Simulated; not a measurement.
YbS: relaxation of cell and atoms with PBEsol+D4

Crystal: YbS.

```
Yb S
1.0
     0.00000    2.83850    2.83850
     2.83850    0.00000    2.83850
     2.83850    2.83850    0.00000
Yb S
1 1
Direct
  0.50000 0.50000 0.50000
  0.00000 0.00000 0.00000
```

```
Program             : unnamed code
Task                : relaxation of cell and atoms
Functional          : PBEsol
Dispersion          : D4
Potentials or basis : built-in PAW
Cutoff              : 420 eV (not typed: the program's choice for these potentials)
k mesh              : 8 × 8 × 8
Occupations         : fermi-dirac, width 0.05 eV
Spin                : collinear spin, ferromagnetic start
Starting moments    : [1.0, 0.0] μB
```

The relaxed volume is 19.97 Å³/atom, the relaxed cell is a = 3.837 Å, b = 3.837 Å, c = 3.837 Å, α = 60.00°, β = 60.00°, γ = 60.00° and the space group after relaxing (to 0.05 Å) is Fm-3m (No. 225). The energy gained by relaxing is 78.2 meV/atom and the ionic steps are 5. The pressure after relaxing is 0.0 GPa and the band gap on the k mesh is none (metal or under the smearing width). The net moment is 0.00 μB per cell. The absolute moment is 0.00 μB per cell.

The path:
```csv
step,energy change (eV),largest force (eV/Å),volume (Å³)
1,0.0000,0.0000,45.74
2,-0.1557,0.0000,39.37
3,-0.1572,0.0000,40.07
4,-0.1574,0.0000,39.93
5,-0.1565,0.0000,39.93
```

Final structure:
```
Yb S
1.0
     0.00000    2.71289    2.71289
     2.71289    0.00000    2.71289
     2.71289    2.71289    0.00000
Yb S
1 1
Direct
  0.50000 0.50000 0.50000
  0.00000 0.00000 0.00000
```

Levels at points of the mesh, in eV from the Fermi level:
Spin up:
| k point | band 12 | band 13 | band 14 | band 15 | band 16 | band 17 | band 18 | band 19 |
| --- | --- | --- | --- | --- | --- | --- | --- | --- |
| (0.00, 0.00, 0.00) | -0.32 | 0.05 | 0.05 | 0.05 | 1.49 | 1.49 | 1.49 | 1.95 |
| (0.00, 0.00, -0.50) | -0.38 | -0.38 | -0.33 | -0.32 | 3.29 | 4.71 | 5.20 | 5.20 |
| (0.00, -0.50, -0.50) | -0.38 | -0.38 | -0.33 | -0.15 | -0.15 | 3.36 | 4.06 | 6.58 |
Spin down:
| k point | band 13 | band 14 | band 15 | band 16 | band 17 | band 18 |
| --- | --- | --- | --- | --- | --- | --- |
| (0.00, 0.00, 0.00) | 0.05 | 0.05 | 0.05 | 1.49 | 1.49 | 1.49 |
| (0.00, 0.00, -0.50) | -0.38 | -0.33 | -0.32 | 3.29 | 4.71 | 5.20 |
| (0.00, -0.50, -0.50) | -0.38 | -0.33 | -0.15 | -0.15 | 3.36 | 4.06 |

It took 13 s on 2 threads of Arm Neoverse V1 (shared host), peak memory 0.37 GiB.

Caveat: the plane-wave basis is chosen anew once the cell has moved, so the energies of steps on either side of that aren't comparable; spin-orbit coupling is left out, which moves the levels of the heavy elements; the volume moved by -13 % from the deposited cell, more than functionals usually miss; without U or exact exchange the f levels are misplaced, which can close gaps and shift moments and volumes; pairwise dispersion overbinds metals, which lowers pressure and volume; the PAW data sets come from PBE, with cores solved anew for the run's functional, which leaves a small shift of forces and pressure; the starting moments weren't kept. The state reached can hang on the start; a lower one may exist.
